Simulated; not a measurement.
## Notes on HfZn₂

```
Hf Zn
1.0
     0.00000    3.67473    3.67473
     3.67473    0.00000    3.67473
     3.67473    3.67473    0.00000
Hf Zn
2 4
Direct
  0.00000 0.00000 0.00000
  0.25000 0.25000 0.25000
  0.62500 0.62500 0.62500
  0.12500 0.62500 0.62500
  0.62500 0.62500 0.12500
  0.62500 0.12500 0.62500
```

Level: PBE, no spin polarisation; 420 eV; 8×8×8 Γ-centred mesh; fermi-dirac occupations (width 0.1 eV); the program, fixed geometry.

Electronic structure: It is a metal, with about 6.9 states/eV a cell as the mean within 0.25 eV of the Fermi level, mostly Hf d (77 %).
Stress: The pressure is 0.0 GPa (compression positive), so with the atoms held at these fractions the cell is close to zero pressure.
Contacts: Zn–Zn at 2.60 Å: least valence density 0.26 e/Å³ and ELF 0.28 there. Hf–Zn at 3.05 Å: least valence density 0.18 e/Å³ and ELF 0.27 there. Hf–Hf at 3.18 Å: least valence density 0.19 e/Å³ and ELF 0.31 there. These are pseudo-fields; inside the PAW spheres they differ from the all-electron ones.
Charges: Bader charges in e: Hf +0.99, Zn -0.49. In the mean Hf gives up most and Zn takes most.
Forces: The forces vanish by the symmetry of the sites.
Formation energy: -0.21 eV an atom against the elements' usual phases (free molecules for gases, crystals otherwise, with no correction for O₂ or N₂), so it is bound against them; other compounds may still compete. Relaxing would lower it.

Origin: a database entry at a rescaled volume. Caveats: many states at the Fermi level without spin polarisation, so a magnetic state may lie lower.

Time and hardware: the run behind this (6 atoms in its input) needed 50 s of wall time on one thread (processor not recorded). The program was a development build.
